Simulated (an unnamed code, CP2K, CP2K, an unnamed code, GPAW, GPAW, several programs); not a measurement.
# What cheap methods get right for KNbO3

Aim: run KNbO3 through methods of unlike cost and see what each gets.

Program: CP2K, the unnamed code, GPAW (versions at each run). Level of theory: no spin polarisation, static lattice; gaps from single points on the cell relaxed beforehand with r²SCAN. These are calculated values, not measurements.

## Step 1: The system as given

Symmetry: Pm-3m, No. 221, cubic system. The conventional cell has a = 3.996 Å, b = 3.996 Å, c = 3.996 Å, α = 90.00°, β = 90.00°, γ = 90.00°. Around K (site symmetry m-3m) lie 12 O at 2.83 Å. Nb (site symmetry m-3m) has 6 O at 2.00 Å in its first shell of neighbours. O (site symmetry 4/mmm) has 2 Nb at 2.00 Å and 4 K at 2.83 Å in its first shell of neighbours.

Coordinates:

```
CELL_PARAMETERS angstrom
3.99645 0.00000 0.00000
0.00000 3.99645 0.00000
0.00000 0.00000 3.99645
ATOMIC_POSITIONS crystal
K 0.00000 0.00000 0.00000
Nb 0.50000 0.50000 0.50000
O 0.00000 0.50000 0.50000
O 0.50000 0.00000 0.50000
O 0.50000 0.50000 0.00000
```

The structure type (database structure) is imposed and need not be the compound's stable one.

## Step 2: PBE/DZVP (small basis, CP2K 2026.2)

A small atomic basis brings errors of its own in gap and pressure, and the grid adds noise to the pressure.

run.inp

```
&GLOBAL
 PROJECT run
 RUN_TYPE ENERGY_FORCE
 PRINT_LEVEL LOW
&END GLOBAL
&FORCE_EVAL
 METHOD QS
 STRESS_TENSOR ANALYTICAL
 &DFT
  BASIS_SET_FILE_NAME BASIS_MOLOPT
  POTENTIAL_FILE_NAME GTH_POTENTIALS
  &QS
   EXTRAPOLATION USE_GUESS
  &END QS
  &MGRID
   CUTOFF 500
   REL_CUTOFF 50
  &END MGRID
  &XC
   &XC_FUNCTIONAL PBE
   &END XC_FUNCTIONAL
  &END XC
  &KPOINTS
   SCHEME MONKHORST-PACK 5 5 5
   SYMMETRY F
   FULL_GRID F
  &END KPOINTS
  &SCF
   ADDED_MOS 11
   EPS_SCF 1e-6
   MAX_SCF 80
   &DIAGONALIZATION
   &END DIAGONALIZATION
   &MIXING
    METHOD BROYDEN_MIXING
    ALPHA 0.3
   &END MIXING
   &SMEAR
    METHOD FERMI_DIRAC
    ELECTRONIC_TEMPERATURE [K] 232
   &END SMEAR
   &PRINT
    &ITERATION_INFO
    &END ITERATION_INFO
   &END PRINT
  &END SCF
  &PRINT
   &BAND_STRUCTURE
    FILE_NAME bands.bs
    ADDED_MOS 6
    &KPOINT_SET
     UNITS B_VECTOR
     SPECIAL_POINT 0.00000000 0.00000000 0.00000000
     NPOINTS 0
    &END KPOINT_SET
    &KPOINT_SET
     UNITS B_VECTOR
     SPECIAL_POINT 0.00000000 0.50000000 0.00000000
     NPOINTS 0
    &END KPOINT_SET
    &KPOINT_SET
     UNITS B_VECTOR
     SPECIAL_POINT 0.50000000 0.50000000 0.00000000
     NPOINTS 0
    &END KPOINT_SET
    &KPOINT_SET
     UNITS B_VECTOR
     SPECIAL_POINT 0.50000000 0.50000000 0.50000000
     NPOINTS 0
    &END KPOINT_SET
    &KPOINT_SET
     UNITS B_VECTOR
     SPECIAL_POINT 0.25000000 0.00000000 0.00000000
     NPOINTS 0
    &END KPOINT_SET
    &KPOINT_SET
     UNITS B_VECTOR
     SPECIAL_POINT 0.00000000 0.25000000 0.00000000
     NPOINTS 0
    &END KPOINT_SET
    &KPOINT_SET
     UNITS B_VECTOR
     SPECIAL_POINT 0.00000000 0.00000000 0.25000000
     NPOINTS 0
    &END KPOINT_SET
    &KPOINT_SET
     UNITS B_VECTOR
     SPECIAL_POINT 0.25000000 0.25000000 0.00000000
     NPOINTS 0
    &END KPOINT_SET
    &KPOINT_SET
     UNITS B_VECTOR
     SPECIAL_POINT 0.25000000 0.00000000 0.25000000
     NPOINTS 0
    &END KPOINT_SET
    &KPOINT_SET
     UNITS B_VECTOR
     SPECIAL_POINT 0.00000000 0.25000000 0.25000000
     NPOINTS 0
    &END KPOINT_SET
    &KPOINT_SET
     UNITS B_VECTOR
     SPECIAL_POINT 0.25000000 0.25000000 0.25000000
     NPOINTS 0
    &END KPOINT_SET
   &END BAND_STRUCTURE
  &END PRINT
 &END DFT
 &SUBSYS
  &CELL
   A 3.99645196 0.00000000 0.00000000
   B 0.00000000 3.99645196 0.00000000
   C -0.00000000 -0.00000000 3.99645196
  &END CELL
  &COORD
   SCALED
   K -0.00000000 -0.00000000 -0.00000000
   Nb 0.50000000 0.50000000 0.50000000
   O 0.00000000 0.50000000 0.50000000
   O 0.50000000 0.00000000 0.50000000
   O 0.50000000 0.50000000 -0.00000000
  &END COORD
  &KIND K
   BASIS_SET DZVP-MOLOPT-SR-GTH
   POTENTIAL GTH-PBE
  &END KIND
  &KIND Nb
   BASIS_SET DZVP-MOLOPT-SR-GTH
   POTENTIAL GTH-PBE
  &END KIND
  &KIND O
   BASIS_SET DZVP-MOLOPT-SR-GTH
   POTENTIAL GTH-PBE
  &END KIND
 &END SUBSYS
 &PRINT
  &STRESS_TENSOR
  &END STRESS_TENSOR
  &FORCES
  &END FORCES
 &END PRINT
&END FORCE_EVAL
```

On the command line:

```sh
$ cp2k.psmp -i run.inp
```

Standard output (excerpt; [...] marks lines left out):

```text
[...]
 CP2K| version string:                                       CP2K version 2026.2
[...]
                             - Atoms:                                          5
[...]
                             - Spherical basis functions:                     79
[...]
 Number of electrons:                                                         40
[...]
     1 NoMix/Diag. 0.30E+00     0.89960296      -133.9534375723 -1.34E+02
[...]
    13 Broy./Diag. 0.30E+00     0.00000074      -133.7174159211 -1.87E-05
  *** SCF run converged in    13 steps ***
[...]
  Overlap energy of the core charge distribution:               0.00000000005233
  Self energy of the core charge distribution:               -285.34199007074045
  Core Hamiltonian energy:                                     72.54307988149887
  Hartree energy:                                             100.93917836095956
  Exchange-correlation energy:                                -21.85768409290118
  Electronic entropic energy:                                  -0.00000000000024
  Fermi energy:                                                 0.25375940925282
  Total energy:                                              -133.71741592113111
  Total energy (extrapolated to T->0):                       -133.71741592113099
[...]
 ENERGY| Total FORCE_EVAL ( QS ) energy [hartree]           -133.717402384276625
 FORCES| Atomic forces [hartree/bohr]
 FORCES|   Atom     x               y               z               |f|
 FORCES|      1  1.44755610E-10  1.44754564E-10  1.44756074E-10   2.50723735E-10
 FORCES|      2 -5.82296806E-11 -5.81352568E-11 -5.82637157E-11   1.00821944E-10
 FORCES|      3  1.82462731E-10 -7.30296048E-11 -7.30292744E-11   2.09664604E-10
 FORCES|      4 -7.30328288E-11  1.82474396E-10 -7.30285608E-11   2.09675630E-10
 FORCES|      5 -7.30264819E-11 -7.30228334E-11  1.82470181E-10   2.09667757E-10
 FORCES| Sum     1.22929350E-10  1.23041265E-10  1.22904704E-10
 FORCES| Total atomic force                                       2.12970289E-10
 STRESS| Analytical stress tensor [bar]
 STRESS|                        x                   y                   z
 STRESS|      x        4.77739718552E+04   7.22995308540E-05   7.22985824663E-05
 STRESS|      y        7.22995308540E-05   4.77733428393E+04   7.23098786640E-05
 STRESS|      z        7.22985824663E-05   7.23098786640E-05   4.77713065921E+04
 STRESS| 1/3 Trace                                             4.77728737622E+04
 STRESS| Determinant                                           1.09029520066E+14
[...]
```

Gap 1.45 eV; pressure 4.8 GPa.

Further single points at scaled volumes (the reference cell, shape and fractional coordinates held; logs not shown):

```
volume (Å³/atom)  energy (meV/atom, from the lowest)
           11.23                               187.3
           12.00                                54.4
           12.77                                 0.0
           13.53                                 4.0
           14.30                                47.9
```

A third-order Birch-Murnaghan fit gives V₀ = 13.09 Å³ an atom and B₀ = 176 GPa, with shape and fractional coordinates held.

## Step 3: PBE/SZV (small basis, CP2K 2026.2)

run.inp

```
&GLOBAL
 PROJECT run
 RUN_TYPE ENERGY_FORCE
 PRINT_LEVEL LOW
&END GLOBAL
&FORCE_EVAL
 METHOD QS
 STRESS_TENSOR ANALYTICAL
 &DFT
  BASIS_SET_FILE_NAME BASIS_MOLOPT
  POTENTIAL_FILE_NAME GTH_POTENTIALS
  &QS
   EXTRAPOLATION USE_GUESS
  &END QS
  &MGRID
   CUTOFF 500
   REL_CUTOFF 50
  &END MGRID
  &XC
   &XC_FUNCTIONAL PBE
   &END XC_FUNCTIONAL
  &END XC
  &KPOINTS
   SCHEME MONKHORST-PACK 5 5 5
   SYMMETRY F
   FULL_GRID F
  &END KPOINTS
  &SCF
   ADDED_MOS 11
   EPS_SCF 1e-6
   MAX_SCF 80
   &DIAGONALIZATION
   &END DIAGONALIZATION
   &MIXING
    METHOD BROYDEN_MIXING
    ALPHA 0.3
   &END MIXING
   &SMEAR
    METHOD FERMI_DIRAC
    ELECTRONIC_TEMPERATURE [K] 232
   &END SMEAR
   &PRINT
    &ITERATION_INFO
    &END ITERATION_INFO
   &END PRINT
  &END SCF
  &PRINT
   &BAND_STRUCTURE
    FILE_NAME bands.bs
    ADDED_MOS 6
    &KPOINT_SET
     UNITS B_VECTOR
     SPECIAL_POINT 0.00000000 0.00000000 0.00000000
     NPOINTS 0
    &END KPOINT_SET
    &KPOINT_SET
     UNITS B_VECTOR
     SPECIAL_POINT 0.00000000 0.50000000 0.00000000
     NPOINTS 0
    &END KPOINT_SET
    &KPOINT_SET
     UNITS B_VECTOR
     SPECIAL_POINT 0.50000000 0.50000000 0.00000000
     NPOINTS 0
    &END KPOINT_SET
    &KPOINT_SET
     UNITS B_VECTOR
     SPECIAL_POINT 0.50000000 0.50000000 0.50000000
     NPOINTS 0
    &END KPOINT_SET
    &KPOINT_SET
     UNITS B_VECTOR
     SPECIAL_POINT 0.25000000 0.00000000 0.00000000
     NPOINTS 0
    &END KPOINT_SET
    &KPOINT_SET
     UNITS B_VECTOR
     SPECIAL_POINT 0.00000000 0.25000000 0.00000000
     NPOINTS 0
    &END KPOINT_SET
    &KPOINT_SET
     UNITS B_VECTOR
     SPECIAL_POINT 0.00000000 0.00000000 0.25000000
     NPOINTS 0
    &END KPOINT_SET
    &KPOINT_SET
     UNITS B_VECTOR
     SPECIAL_POINT 0.25000000 0.25000000 0.00000000
     NPOINTS 0
    &END KPOINT_SET
    &KPOINT_SET
     UNITS B_VECTOR
     SPECIAL_POINT 0.25000000 0.00000000 0.25000000
     NPOINTS 0
    &END KPOINT_SET
    &KPOINT_SET
     UNITS B_VECTOR
     SPECIAL_POINT 0.00000000 0.25000000 0.25000000
     NPOINTS 0
    &END KPOINT_SET
    &KPOINT_SET
     UNITS B_VECTOR
     SPECIAL_POINT 0.25000000 0.25000000 0.25000000
     NPOINTS 0
    &END KPOINT_SET
   &END BAND_STRUCTURE
  &END PRINT
 &END DFT
 &SUBSYS
  &CELL
   A 3.99645196 0.00000000 0.00000000
   B 0.00000000 3.99645196 0.00000000
   C -0.00000000 -0.00000000 3.99645196
  &END CELL
  &COORD
   SCALED
   K -0.00000000 -0.00000000 -0.00000000
   Nb 0.50000000 0.50000000 0.50000000
   O 0.00000000 0.50000000 0.50000000
   O 0.50000000 0.00000000 0.50000000
   O 0.50000000 0.50000000 -0.00000000
  &END COORD
  &KIND K
   BASIS_SET SZV-MOLOPT-SR-GTH
   POTENTIAL GTH-PBE
  &END KIND
  &KIND Nb
   BASIS_SET SZV-MOLOPT-SR-GTH
   POTENTIAL GTH-PBE
  &END KIND
  &KIND O
   BASIS_SET SZV-MOLOPT-SR-GTH
   POTENTIAL GTH-PBE
  &END KIND
 &END SUBSYS
 &PRINT
  &STRESS_TENSOR
  &END STRESS_TENSOR
  &FORCES
  &END FORCES
 &END PRINT
&END FORCE_EVAL
```

On the command line:

```sh
$ cp2k.psmp -i run.inp
```

Standard output (excerpt; [...] marks lines left out):

```text
[...]
 CP2K| version string:                                       CP2K version 2026.2
[...]
                             - Atoms:                                          5
[...]
                             - Spherical basis functions:                     27
[...]
 Number of electrons:                                                         40
[...]
     1 NoMix/Diag. 0.30E+00     0.96940029      -133.6687002328 -1.34E+02
[...]
    13 Broy./Diag. 0.30E+00     0.00000006      -133.5164326682 -1.32E-06
  *** SCF run converged in    13 steps ***
[...]
  Overlap energy of the core charge distribution:               0.00000000005233
  Self energy of the core charge distribution:               -285.34199007074045
  Core Hamiltonian energy:                                     75.01133457652161
  Hartree energy:                                              99.04146362573651
  Exchange-correlation energy:                                -22.22724079972163
  Electronic entropic energy:                                  -0.00000000001110
  Fermi energy:                                                 0.32509247401024
  Total energy:                                              -133.51643266816271
  Total energy (extrapolated to T->0):                       -133.51643266815717
[...]
 ENERGY| Total FORCE_EVAL ( QS ) energy [hartree]           -133.516427947520441
 FORCES| Atomic forces [hartree/bohr]
 FORCES|   Atom     x               y               z               |f|
 FORCES|      1 -4.27594271E-09 -4.27594316E-09 -4.27593424E-09   7.40614539E-09
 FORCES|      2  2.58615892E-08  2.58614080E-08  2.58616389E-08   4.47935105E-08
 FORCES|      3  1.68037632E-09  7.69099497E-11  7.69305420E-11   1.68389371E-09
 FORCES|      4  7.69417336E-11  1.68038085E-09  7.69066017E-11   1.68389859E-09
 FORCES|      5  7.69123704E-11  7.69425461E-11  1.68037868E-09   1.68389673E-09
 FORCES| Sum     2.34198769E-08  2.34196982E-08  2.34199204E-08
 FORCES| Total atomic force                                       4.05643386E-08
[...]
```

Gap 0.69 eV; pressure 13.3 GPa.

Further single points at scaled volumes (the reference cell, shape and fractional coordinates held; logs not shown):

```csv
volume (Å³/atom),"energy (meV/atom, from the lowest)"
11.23,323.3
12.00,132.7
12.77,32.7
13.53,0.0
14.30,13.7
```

A third-order Birch-Murnaghan fit gives V₀ = 13.65 Å³ an atom and B₀ = 167 GPa, with shape and fractional coordinates held.

## Step 4: coarse PBE (low cutoff and mesh, the unnamed code)

input.yaml

```yaml
crystal:
  lattice:
    - [3.9964519567, 0.0, 0.0]
    - [0.0, 3.9964519567, 0.0]
    - [0.0, 0.0, 3.9964519567]
  atoms:
    - { symbol: K, position: [0.0, 0.0, 0.0] }
    - { symbol: Nb, position: [0.5, 0.5, 0.5] }
    - { symbol: O, position: [0.0, 0.5, 0.5] }
    - { symbol: O, position: [0.5, 0.0, 0.5] }
    - { symbol: O, position: [0.5, 0.5, 0.0] }
kpoints:
  mp_grid: { grid: [2, 2, 2] }
  band_path:
    path: [[0.0, 0.0, 0.0], [0.0, 0.5, 0.0], [0.5, 0.5, 0.0], [0.5, 0.5, 0.5]]
    npoints: 1
hamiltonian:
  xc: pbe
scf:
  occupations: { method: fermi_dirac, width: 0.02 }
  n_extra_bands: 5
output:
  forces: true
  stress: true
  eigenvalues: true
basis:
  ecutwfc: 260
```

On the command line:

```sh
$ dft run input.yaml --threads 2 --pin off --max-ram 3686MiB --backend cpu --events-out ev --progress --plain --runs-dir out
```

Standard output (excerpt; [...] marks lines left out):

```text
Warning: basis.ecutwfc = 260 eV is below the records' recommended 420 eV, and the density's cutoff is lower with it unless basis.ecutrho_ratio is high enough to keep the records' density cutoff: compare with a run at a higher cutoff
Warning: RAYON_NUM_THREADS=2 ignored (pool sized by the plan → 2); use --threads N
scf.n_extra_bands = 5 over 20 filled bands (N_el = 40.0): the run solves 25 bands
[...]
Pseudopotentials: kind: paw
Pseudopotential: K, paw, valence charge 9, recommended cutoff 420 eV (normal), K.paw
Pseudopotential: Nb, paw, valence charge 13, recommended cutoff 420 eV (normal), Nb.paw
Pseudopotential: O, paw, valence charge 6, recommended cutoff 420 eV (normal), O.paw
Functional definition: PBE
[...]
Crystal: 5 atoms, lattice volume = 63.830 Å³
Basis set: ecut = 260 eV, 619 PW (Γ), exchange–correlation on 48×48×48 points (8 copies of the dense FFT grid, shifted against one another)
Bands: 25, of which v1, the nominal top of the filled ones, is band 20 counted from 1 (19 counted from 0)
Symmetry: 48 space group operations
Space group: Pm-3m (ITA 221), of the structure as read, at distance tolerance 4.0e-5 Å
k-points: 4 of 8
[...]
SCF iter   1: F=—  HF=-7792.467846 eV  |F-HF|=—  |Δ(HF+E_count)|=         —  Δρ=3.53e-2  dr2=2.22e-1  ethr=1.77e-3  ⟨swp⟩=5.8  Hψ=451  notcnv=0
[...]
SCF iter   8: F=-7792.433353 eV  HF=-7792.433353 eV  |F-HF|=2.02e-10  |Δ(HF+E_count)|=   2.93e-9  Δρ=5.66e-6  dr2=6.29e-9  ethr=2.50e-10  ⟨swp⟩=8.0  Hψ=338  notcnv=0
[...]
NSCF: frozen V_eff on 4 k-points
SCF converged after 8 iterations
Free energy (F): -7792.433353 eV
[...]
E sigma→0 (E₀):  -7792.433353 eV
Fermi energy:    9.179212 eV
[...]
--- Forces (eV/Å), atoms counted from 1 ---
  atom   1  K     -0.00000000    -0.00000000    -0.00000000
  atom   2  Nb     0.00000000    -0.00000000     0.00000000
  atom   3  O     -0.00000000     0.00000000     0.00000000
  atom   4  O      0.00000000    -0.00000000     0.00000000
  atom   5  O     -0.00000000    -0.00000000     0.00000000
[...]
--- Stress (GPa, compression-positive) ---
        1.701873       0.000000       0.000000
       -0.000000       1.701873       0.000000
        0.000000       0.000000       1.701873
  P = ⅓ Tr σ = 1.7019 GPa (17.019 kbar)
--- Band table (eV) ---
[... band rows left out ...]
[...]
```

Wall time 0.68 s (2 threads of Arm Neoverse V1, shared host); peak memory 0.26 GiB.

Gap 1.15 eV; pressure 1.7 GPa.

Further single points at scaled volumes (the reference cell, shape and fractional coordinates held; logs not shown):

```
volume (Å³/atom)  energy (meV/atom, from the lowest)
           11.74                               155.9
           12.26                                60.6
           12.77                                 0.0
           13.28                                89.0
           13.79                                92.2
           14.30                               139.1
```

No fit is made from these points.

## Step 5: GLLB-SC (model potential, GPAW 26.7.0)

GLLB-SC adds a derivative discontinuity to the Kohn-Sham gap; it has no energy to relax with.

run.py

```python
import json
from ase import Atoms
from gpaw import GPAW, PW, FermiDirac

atoms = Atoms(['K', 'Nb', 'O', 'O', 'O'],
              cell=[[3.99645196, 0.0, 0.0], [0.0, 3.99645196, 0.0], [0.0, 0.0, 3.99645196]],
              scaled_positions=[[0.0, 0.0, 0.0], [0.5, 0.5, 0.5], [0.0, 0.5, 0.5], [0.5, 0.0, 0.5], [0.5, 0.5, 0.0]],
              pbc=True)
calc = GPAW(mode=PW(400), xc='GLLBSC', kpts={'size': (4, 4, 4), 'gamma': True},
            occupations=FermiDirac(0.02), maxiter=100, legacy_gpaw=True, txt='gpaw.txt')
atoms.calc = calc
res = {'energy': atoms.get_potential_energy(force_consistent=True)}
res['electrons'] = calc.get_number_of_electrons()
res['k'] = calc.get_ibz_k_points().tolist()
res['levels'] = [calc.get_eigenvalues(kpt=i).tolist() for i in range(len(res['k']))]
points = [[0.0, 0.0, 0.0], [0.0, 0.5, 0.0], [0.5, 0.5, 0.0], [0.5, 0.5, 0.5]]
bands = calc.fixed_density(kpts=points, symmetry='off', nbands=round(res['electrons']) // 2 + 6, convergence={'bands': -2}, txt='bands.txt')
res['points'] = [bands.get_eigenvalues(kpt=i).tolist() for i in range(len(points))]
homo, lumo = bands.get_homo_lumo()
potential = calc.hamiltonian.xc.response.calculate_discontinuity_potential(homo, lumo)
res['discontinuity'] = bands.hamiltonian.xc.response.calculate_discontinuity(potential)
json.dump(res, open('results.json', 'w'))
print('free energy (eV):', round(res['energy'], 5))
```

On the command line:

```sh
$ python run.py
```

Standard output (excerpt; [...] marks lines left out):

```text
[...]
  mode: {ecut: 400.0,
[...]
    cutoffs:
[...]
  Cutoff energy: 400.000 eV
[...]
  Total Charge: 0.000000
[...]
Number of atoms: 5
[...]
Number of bands in calculation: 28
Number of valence electrons: 40
[...]
iter:   1   -52.609083
[...]
iter:  14   -35.236723c  -7.41c -4.27c
Converged after 14 iterations.
Dipole moment: (-0.000000, -0.000000, -0.000000) |e|*Ang
Energy contributions relative to reference atoms: (reference = -126308.858259)
Kinetic:        +10.490024
Potential:      -11.097110
External:        +0.000000
XC:             -32.951048
Entropy (-ST):   -0.000000
Local:           -1.678590
SIC:             +0.000000
--------------------------
Free energy:    -35.236723
Extrapolated:   -35.236723
GLLBSC response reference energy: 2.81454 eV (from HOMO)
[...]
 Kpt  Band  Eigenvalues  Occupancy
  0    18      2.16310    2.00000
  0    19      2.16310    2.00000
  0    20      5.46707    0.00000
  0    21      5.46707    0.00000
  1    18      2.00566    2.00000
  1    19      2.00566    2.00000
  1    20      5.52119    0.00000
  1    21      6.69019    0.00000
Fermi level: 4.17728
Gap: 2.653 eV
Transition (v -> c):
  (s=0, k=9, n=19, [0.50, 0.50, 0.50]) -> (s=0, k=0, n=20, [0.00, 0.00, 0.00])
Direct/indirect transitions are different
Direct gap: 3.304 eV
Transition at: (s=0, k=0, n=19, [0.00, 0.00, 0.00])
free energy (eV): -35.23672
```

Hardware: 1 thread of Arm Neoverse V1, shared host.

Kohn-Sham gap 2.65 eV; with the derivative discontinuity of 0.79 eV the gap is 3.44 eV.

(Continued in part 2 of 2.)
